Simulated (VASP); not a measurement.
Crystal: VO2.

```
CELL_PARAMETERS angstrom
2.51207 -1.53360 0.00000
2.51207 1.53360 0.00000
-1.55291 0.00000 4.80323
ATOMIC_POSITIONS crystal
V 0.00000 0.00000 0.00000
O 0.26167 0.26167 0.79892
O 0.73833 0.73833 0.20108
```

The cell comes from a database or a generator and needn't be the stable form of this composition.

| Property | Result |
| --- | --- |
| Program | VASP 6.6.1 |
| Task | single point |
| Functional | PBE |
| Potentials or basis | VASP PAW PBE potentials, release 64 (V_sv, O) |
| Cutoff | 520 eV |
| k mesh | 10 × 10 × 6 |
| Occupations | fermi-dirac, width 0.05 eV |
| Spin | collinear spin, ferromagnetic start |
| Starting moments | [2.0, 0.0, 0.0] μB |

On this cell: pressure -6.6 GPa; largest force 0.465 eV/Å; net moment 1.00 μB per cell; site moments V +1.04; O -0.04 μB; band gap on the k mesh none (metal or under the smearing width).

The same run follows on a disturbed copy (atoms moved at random, drawn with an rms of 0.05 Å):

```
CELL_PARAMETERS angstrom
2.51207 -1.53360 0.00000
2.51207 1.53360 0.00000
-1.55291 0.00000 4.80323
ATOMIC_POSITIONS crystal
V 0.98061 0.00650 0.00618
O 0.25115 0.26963 0.79480
O 0.74762 0.73799 0.19751
```

Problem. What changes?

Solution. The energy (extrapolated to zero smearing) moves by +11.4 meV/atom; pressure -5.4 GPa; largest force 1.134 eV/Å; net moment 1.00 μB per cell; site moments V +1.03; O -0.04, -0.05 μB; band gap on the k mesh none (metal or under the smearing width).

Forces on the atoms (eV/Å):
```
V    0.095  0.138 -1.122
O    0.427 -0.228  0.865
O   -0.521  0.090  0.257
```

Stress tensor (GPa, compression positive):
```
-4.23  0.05 -3.86
 0.05 -9.88  1.34
-3.86  1.34 -2.11
```

Caveats: semilocal functionals often make such compounds metallic where correlation or magnetic order opens a gap, which also shifts bond lengths.

Time and hardware: of two timed runs behind this (PBE single point; inputs of 3 atoms), the shorter took 2.8 min of wall time and the longer 4.8 min, on one MPI rank of Intel Xeon Platinum 8488C (Sapphire Rapids). Launch command: `mpirun -np 1 vasp_std > vasp.out`. The hosts were shared, so the times are rough.
